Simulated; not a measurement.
Crystal: TiAu.

```xyz
2
Lattice="2.9865 0.0000 0.0000 -1.4932 2.5864 0.0000 0.0000 0.0000 4.5540" Properties=species:S:1:pos:R:3 pbc="T T T"
Au    0.0000    1.7242    2.2770
Ti    0.0000    0.0000    0.0000
```

Measurements of this composition are mostly on another form, of space group No. 51.

Base run:

```yaml
Program: an electronic-structure code
Functional: PBEsol
Potentials_or_basis: all-electron LAPW, scalar-relativistic
Cutoff: 238 eV (chosen from the basis error)
Basis_error_allowed: 0.001 eV/atom
k_mesh: 10 × 10 × 6
Occupations: fermi-dirac, width 0.05 eV
Spin: no spin polarisation
```

Its results: pressure -7.3 GPa.

Q: The run is repeated on the same cell with these changes: functional from PBEsol to LDA. What comes out?

A: Pressure -11.4 GPa.

LDA binds more tightly than PBEsol, so the same cell stands under less pressure.

Wall-clock times with 2 atoms in the input: LDA band structure, 22 s; PBEsol band structure, 22 s. They ran on one thread of Intel Xeon Platinum 8488C (Sapphire Rapids). Each time covers all that its run computed. The hosts were shared, and the program was a development build.
